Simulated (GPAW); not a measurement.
# SiNi (P2_13) in GPAW: notebook, part 2 of 2

GPAW 26.7.0. The steps go on from the part before.

## Step 3: Equation of state, PBEsol+D3(BJ), collinear spin, ferromagnetic start

run.py reads:

```python
from ase.calculators.mixing import SumCalculator
from ase.eos import EquationOfState
from ase.io import Trajectory
from ase.spacegroup import crystal
from ase.units import GPa
from dftd3.ase import DFTD3
from gpaw import GPAW, PW, setup_paths

setup_paths.insert(0, '.')

# Ni 4a
# Si 4a
atoms = crystal(['Ni', 'Si'],
                basis=[[0.149504, 0.149504, 0.149504],
                       [0.84683, 0.84683, 0.84683]],
                spacegroup=198, setting=1,  # P2_13
                cellpar=[4.503694, 4.503694, 4.503694, 90.0, 90.0, 90.0],
                primitive_cell=True)
atoms.set_initial_magnetic_moments([1.0, 1.0, 1.0, 1.0, 0.0, 0.0, 0.0, 0.0])

traj = Trajectory('eos.traj', 'w')
volumes, energies = [], []
for x in [0.94, 0.96, 0.98, 1.0, 1.02, 1.04, 1.06]:
    a = atoms.copy()
    a.set_cell(atoms.cell * x**(1 / 3), scale_atoms=True)
    calc = GPAW(mode=PW(600),
                xc='PBEsol',
                kpts={'size': (4, 4, 4), 'gamma': True},
                occupations={'name': 'fermi-dirac', 'width': 0.05},
                nbands=68,
                convergence={'density': 1e-05, 'energy': 1e-05},
                maxiter=150,
                txt=f'eos-{x:.2f}.txt')
    a.calc = SumCalculator([calc, DFTD3(method='pbesol', damping='d3bj')])
    energies.append(a.get_potential_energy())
    volumes.append(a.get_volume())
    p = -a.get_stress()[:3].mean() / GPa
    calc.write(f'eos-{x:.2f}.gpw')
    traj.write(a)
    print(f'{x:.2f} {volumes[-1]:10.4f} A^3 {energies[-1]:14.6f} eV {p:9.3f} GPa', flush=True)

v0, e0, B = EquationOfState(volumes, energies, eos='birchmurnaghan').fit()
print(f'V0 = {v0:.4f} A^3, E0 = {e0:.6f} eV, B0 = {B / GPa:.2f} GPa')
```

Potentials or basis: PAW data sets generated in the run's folder for this functional, pw.

Command:

```console
$ gpaw-setup -f PBEsol Ni Si
$ OMP_NUM_THREADS=1 python run.py
```

The program printed:

```text
__  _  _
 | _ |_)|_||  |
 |__||  | ||/\| - 26.7.0

Input parameters:
  mode=PW(ecut=600.0),
  convergence={'density': 1e-05, 'energy': 1e-05},
  kpts=MonkhorstPack(size=(4, 4, 4), gamma=True),
  maxiter=150,
  nbands=68,
  occupations=Occupations(name='fermi-dirac', width=0.05),
  xc=XC(name='PBEsol')

Diagonalizing LCAO Hamiltonian
Converting LCAO to pw mode
    .----------.
   /|        Si|
  / |  Ni      |
 *  |    Ni    |
 |  Si      Ni |
 |  .--Si------.
 | /     Si   /
 |/Ni        /
 *----------*

Atoms  # Å, Bohr magnetons
|   | symbol |        x |        y |        z |    initial magnetic moments |
|---|--------|----------|----------|----------|-----------------------------|
| 0 |     Ni | 0.664220 | 0.664220 | 0.664220 | ( 0.0000,  0.0000,  1.0000) |
| 1 |     Ni | 1.557193 | 3.778606 | 2.885633 | ( 0.0000,  0.0000,  1.0000) |
| 2 |     Ni | 3.778606 | 2.885633 | 1.557193 | ( 0.0000,  0.0000,  1.0000) |
| 3 |     Ni | 2.885633 | 1.557193 | 3.778606 | ( 0.0000,  0.0000,  1.0000) |
| 4 |     Si | 3.762318 | 3.762318 | 3.762318 | ( 0.0000,  0.0000,  0.0000) |
| 5 |     Si | 2.901921 | 0.680508 | 1.540905 | ( 0.0000,  0.0000,  0.0000) |
| 6 |     Si | 0.680508 | 1.540905 | 2.901921 | ( 0.0000,  0.0000,  0.0000) |
| 7 |     Si | 1.540905 | 2.901921 | 0.680508 | ( 0.0000,  0.0000,  0.0000) |

Unit cell  # Å
| periodic |        x |        y |        z |  lengths |    angles |
|----------|----------|----------|----------|----------|-----------|
|      yes | 4.442826 | 0.000000 | 0.000000 | 4.442826 | 90.000000 |
|      yes | 0.000000 | 4.442826 | 0.000000 | 4.442826 | 90.000000 |
|      yes | 0.000000 | 0.000000 | 4.442826 | 4.442826 | 90.000000 |

Number of symmetries: 3
Symmetry operations  # r_c * U_cc + t_c -> r_c
|   | kind |            matrix            |
|---|------|------------------------------|
| 0 |  E   |  1, 0, 0,  0, 1, 0,  0, 0, 1 |
| 1 |  C3  |  0, 1, 0,  0, 0, 1,  1, 0, 0 |
| 2 |  C3  |  0, 0, 1,  1, 0, 0,  0, 1, 0 |

BZ-sampling:
  Number of BZ points: 64
  Number of IBZ points: 14

  Monkhorst-Pack size: [4, 4, 4]
  Monkhorst-Pack shift: [0.125, 0.125, 0.125]

K-points  # in reciprocal-cell coordinates
|     |                                coordinates |     weight |
|-----|--------------------------------------------|------------|
|   0 | (  0.00000000,   0.00000000,   0.00000000) | 0.01562500 |
|   1 | (  0.25000000,   0.00000000,  -0.25000000) | 0.09375000 |
|   2 | (  0.25000000,   0.00000000,   0.00000000) | 0.09375000 |
|   3 | (  0.25000000,   0.25000000,  -0.25000000) | 0.09375000 |
|   4 | (  0.25000000,   0.25000000,   0.00000000) | 0.09375000 |
|   5 | (  0.25000000,   0.25000000,   0.25000000) | 0.03125000 |
|   6 | (  0.50000000,   0.00000000,   0.00000000) | 0.04687500 |
|   7 | (  0.50000000,   0.00000000,   0.25000000) | 0.09375000 |
|   8 | (  0.50000000,   0.25000000,  -0.25000000) | 0.09375000 |
|   9 | (  0.50000000,   0.25000000,   0.00000000) | 0.09375000 |
| ... |                                            |            |
|  13 | (  0.50000000,   0.50000000,   0.50000000) | 0.01562500 |

Plane wave coefficients: 2968
Cutoff: 600.0 eV

Spin-components: 2 (collinear spins)
Bands:           68
Projectors:      44
Spin-degeneracy: 1
Datatype:        complex128

Parallelization:
  kpt:    1
  domain: 1
  band:   1

Density:
  Valence electrons: 80.0
  Components: 2
  Grid points: [27 27 27]
  Charge: 0.0  # |e|

Potential:
  Grid points: [27 27 27]

species:
  Ni:
    name:    Nickel
    Z:       28.0
    valence: 16
    core:    12
    charge:  0.0  # [|e|]
    compensation charges:
      type: gauss
      rc: 0.36  # [Å]
      lmax: 2
    cutoffs:
      filter: 2.14  # [Å]
      core: 1.98  # [Å]
    projectors
    | kind |    occ | energy [eV] | rcut [Å] |
    |------|--------|-------------|----------|
    |   4s |  2.000 |      -5.661 |    1.164 |
    |   3p |  6.000 |     -71.261 |    1.207 |
    |   4p |  0.000 |      -1.193 |    1.207 |
    |   3d |  8.000 |      -8.901 |    1.138 |
    |    s |        |      21.550 |    1.164 |
    |    d |        |      18.310 |    1.138 |

    Using partial waves for Ni as LCAO basis

  Si:
    name:    Silicon
    Z:       14.0
    valence: 4
    core:    10
    charge:  0.0  # [|e|]
    compensation charges:
      type: gauss
      rc: 0.33  # [Å]
      lmax: 2
    cutoffs:
      filter: 1.86  # [Å]
      core: 2.06  # [Å]
    projectors
    | kind |    occ | energy [eV] | rcut [Å] |
    |------|--------|-------------|----------|
    |   3s |  2.000 |     -10.768 |    1.058 |
    |   3p |  2.000 |      -4.057 |    1.058 |
    |    s |        |      16.444 |    1.058 |
    |    p |        |      23.155 |    1.058 |
    |    d |        |       0.000 |    1.058 |

    Using partial waves for Si as LCAO basis

Reference energy: -196817.142162  # eV

eigensolver:
  PPCG
  Converge bands: occupied
  niter=2

density mixing:
  MSR1-Mixer
  Pratt-step length: 0.05
  Maximum mixing coefficient: 0.75
  Old densities: 10
  SVD Regularization: 0.005
  Good broyden scale: 1.0
  Trust region scale: 1.0
  Backstep threshold: 4.0
  History deletion threshold: 6.0
  Fourier metric: weight=20.0, sigma=0.015

occupation numbers:
  Fermi-Dirac:
    width: 0.0500  # eV

poisson solver:
  ecut: 4800.0  # eV

xc functional:
  name: PBEsol with 2 nearest neighbor stencil

convergence criteria:
- Maximum integral of absolute [dens]ity change: 1e-05 electrons / valence electron
- Maximum [total energy] change in last 3 cyles: 1e-05 eV / valence electron
- Maximum integral of absolute [eigenst]ate change: 4e-08 eV^2 / valence electron
maximum number of iterations: 150

SCF iterations
|iter     | |      energy | eigst |  dens |  magmom |
|---------|-|-------------|-------|-------|---------|
|iter:   1| |  -57.872708 | +0.83 |       |  +4.0050|
|iter:   2| |  -57.927755 | -0.67 | -1.01 |  +3.8404|
|iter:   3| |  -57.935264 | -1.86 | -1.12 |  +3.1918|
|iter:   4| |  -58.203319 | -1.83 | -1.25 |  +2.0361|
|iter:   5| |  -58.463678 | -2.08 | -1.54 |  +0.7550|
|iter:   6| |  -58.604608 | -2.54 | -1.94 |  +0.1333|
|iter:   7| |  -58.488884 | -2.79 | -1.91 |  +0.0925|
|iter:   8| |  -58.489683 | -4.01 | -2.26 |  +0.0124|
|iter:   9| |  -58.490652 | -4.20 | -2.59 |  -0.0038|
|iter:  10| |  -58.490407 | -5.12 | -3.00 |  -0.0026|
|iter:  11| |  -58.490375c| -5.99 | -3.43 |  -0.0004|
|iter:  12| |  -58.490372c| -6.72 | -3.84 |  +0.0011|
|iter:  13| |  -58.490372c| -8.23c| -4.57 |  +0.0006|
|iter:  14| |  -58.490372c| -8.31c| -5.05c|  +0.0003|

Converged in 14 steps
Energy contributions relative to reference atoms: (reference = -196817.142162)

Energy contributions:
  Kinetic:          59.730732
  Coulomb:         -38.096975
  Zero:              0.141101
  External:          0.000000
  Xc:              -80.248745
  Entropy:          -0.032972
  Spinorbit:         0.000000
  ----------------------------
  Free energy:     -58.506859
  Extrapolated:    -58.490372

dipole moment: (-0.000002, -0.000002, -0.000002)  # |e|*Ang

Total magnetic moment: (0.000000, 0.000000, 0.000254)

Local magnetic moments
|        x |        y |         z |
|----------|----------|-----------|
| 0.000000 | 0.000000 | -0.000008 |  # Ni   0
| 0.000000 | 0.000000 |  0.000009 |  # Ni   1
| 0.000000 | 0.000000 |  0.000009 |  # Ni   2
| 0.000000 | 0.000000 |  0.000009 |  # Ni   3
| 0.000000 | 0.000000 |  0.000035 |  # Si   4
| 0.000000 | 0.000000 |  0.000035 |  # Si   5
| 0.000000 | 0.000000 |  0.000035 |  # Si   6
| 0.000000 | 0.000000 |  0.000035 |  # Si   7

Fermi level: 11.719
Eigenvalues  # (at kpt = [0.000, 0.000, 0.000])
| band index |      eig [eV] | occ [0-1] |      eig [eV] | occ [0-1] |
|------------|---------------|-----------|---------------|-----------|
|          0 |       -53.119 |     1.000 |       -53.119 |     1.000 |
|        ... |               |           |               |           |
|         31 |         9.119 |     1.000 |         9.119 |     1.000 |
|         32 |         9.119 |     1.000 |         9.119 |     1.000 |
|         33 |         9.119 |     1.000 |         9.119 |     1.000 |
|         34 |         9.219 |     1.000 |         9.219 |     1.000 |
|         35 |         9.219 |     1.000 |         9.219 |     1.000 |
|         36 |         9.913 |     1.000 |         9.913 |     1.000 |
[... 8 lines left out ...]
|         45 |        13.687 |     0.000 |        13.687 |     0.000 |
|         46 |        13.687 |     0.000 |        13.687 |     0.000 |
|        ... |               |           |               |           |
|         67 |        30.118 |     0.000 |        30.122 |     0.000 |

No gap
No difference between direct/indirect transitions

Stress tensor  # eV/Ang^3
|         x |         y |         z |
|-----------|-----------|-----------|
| -0.037765 | -0.000000 | -0.000000 |
| -0.000000 | -0.037765 | -0.000000 |
| -0.000000 | -0.000000 | -0.037765 |

# Writing to eos-0.96.gpw (mode='')
```

Wall time 11 min (1 thread of Intel Xeon 6985P-C at 2.30GHz (Granite Rapids), shared host); peak memory 0.54 GiB.

What came out:

```
Equilibrium volume                        : 10.94 Å³/atom
Bulk modulus at fixed shape and positions : 214 GPa
Pressure derivative of the bulk modulus   : 5.2
```

Energy against volume, from the lowest point:
| volume (Å³/atom) | energy (meV/atom) |
| --- | --- |
| 10.734 | 2.52 |
| 10.962 | 0.00 |
| 11.190 | 3.73 |
| 11.419 | 12.99 |
| 11.647 | 27.12 |
| 11.875 | 45.51 |
| 12.104 | 67.61 |

Caveat: the k mesh is coarse; the cell was scaled at fixed shape and fractional positions, which overstates the stiffness of a crystal with free parameters, most of all of layers and chains.

## Step 4: Equation of state, LDA, collinear spin, ferromagnetic start

run.py reads:

```python
from ase.eos import EquationOfState
from ase.io import Trajectory, read
from ase.units import GPa
from gpaw import GPAW, PW

atoms = read('SiNi.cif')
atoms.set_initial_magnetic_moments([1.0, 1.0, 1.0, 1.0, 0.0, 0.0, 0.0, 0.0])

traj = Trajectory('eos.traj', 'w')
volumes, energies = [], []
for x in [0.94, 0.96, 0.98, 1.0, 1.02, 1.04, 1.06]:
    a = atoms.copy()
    a.set_cell(atoms.cell * x**(1 / 3), scale_atoms=True)
    calc = GPAW(mode=PW(600),
                xc='LDA',
                kpts={'size': (4, 4, 4), 'gamma': True},
                occupations={'name': 'fermi-dirac', 'width': 0.05},
                nbands=68,
                convergence={'density': 1e-05, 'energy': 1e-05},
                maxiter=150,
                txt=f'eos-{x:.2f}.txt')
    a.calc = calc
    energies.append(a.get_potential_energy(force_consistent=True))
    volumes.append(a.get_volume())
    p = -a.get_stress()[:3].mean() / GPa
    calc.write(f'eos-{x:.2f}.gpw')
    traj.write(a)
    print(f'{x:.2f} {volumes[-1]:10.4f} A^3 {energies[-1]:14.6f} eV {p:9.3f} GPa', flush=True)

v0, e0, B = EquationOfState(volumes, energies, eos='birchmurnaghan').fit()
print(f'V0 = {v0:.4f} A^3, E0 = {e0:.6f} eV, B0 = {B / GPa:.2f} GPa')
```

SiNi.cif reads:

```cif
data_SiNi
_cell_length_a 4.50369400
_cell_length_b 4.50369400
_cell_length_c 4.50369400
_cell_angle_alpha 90.00000000
_cell_angle_beta 90.00000000
_cell_angle_gamma 90.00000000
_space_group_name_H-M_alt 'P1'
_space_group_name_Hall 'P 1'
_space_group_IT_number 1
loop_
_space_group_symop_operation_xyz
'x,y,z'
loop_
_atom_site_label
_atom_site_type_symbol
_atom_site_symmetry_multiplicity
_atom_site_Wyckoff_symbol
_atom_site_fract_x
_atom_site_fract_y
_atom_site_fract_z
_atom_site_occupancy
Ni1 Ni 1 a 0.1495040000 0.1495040000 0.1495040000 1
Ni2 Ni 1 a 0.6495040000 0.3504960000 0.8504960000 1
Ni3 Ni 1 a 0.8504960000 0.6495040000 0.3504960000 1
Ni4 Ni 1 a 0.3504960000 0.8504960000 0.6495040000 1
Si1 Si 1 a 0.8468300000 0.8468300000 0.8468300000 1
Si2 Si 1 a 0.3468300000 0.6531700000 0.1531700000 1
Si3 Si 1 a 0.1531700000 0.3468300000 0.6531700000 1
Si4 Si 1 a 0.6531700000 0.1531700000 0.3468300000 1
```

Potentials or basis: the program's PAW data sets (release 1.2.1) made for this functional, pw.

Command:

```console
$ OMP_NUM_THREADS=1 python run.py
```

It took 10 min on 1 thread of Intel Xeon 6985P-C at 2.30GHz (Granite Rapids), shared host; peak memory 0.65 GiB.

The run converged. Its results:

```yaml
Equilibrium_volume: 10.97 Å³/atom
Bulk_modulus_at_fixed_shape_and_positions: 210 GPa
Pressure_derivative_of_the_bulk_modulus: 4.8
```

Energy against volume, from the lowest point:
```csv
volume (Å³/atom),energy (meV/atom)
10.734,3.60
10.962,0.00
11.190,2.66
11.419,10.88
11.647,24.03
11.875,41.55
12.104,62.92
```

Caveat: the k mesh is coarse; the cell was scaled at fixed shape and fractional positions, which overstates the stiffness of a crystal with free parameters, most of all of layers and chains.

## Step 5: Overview

| level | potentials or basis | V0 of scaled cells (Å³/atom) | B0 (GPa) |
| --- | --- | --- | --- |
| optPBE-vdW | GPAW PAW data sets (gpaw-data 1.2.1), pw | - | - |
| PBEsol+D3(BJ) | PAW data sets generated in the run's folder for this functional, pw | 10.94 | 214 |
| LDA | the program's PAW data sets (release 1.2.1) made for this functional, pw | 10.97 | 210 |

Alike in all rows: task equation of state; spin collinear, ferromagnetic start; cell as given; k mesh 4 × 4 × 4; cutoff (eV) 600; smearing fermi-dirac 0.05 eV.

Caveats: the cell was scaled at fixed shape and fractional positions, which overstates the stiffness of a crystal with free parameters, most of all of layers and chains; the minimum lies near or beyond the end of the volumes run (some runs); the PAW data sets were made with another functional, which shifts forces and pressure a little (some runs).

Total energies depend on the potentials used, so only differences within one code and one set of settings carry meaning.
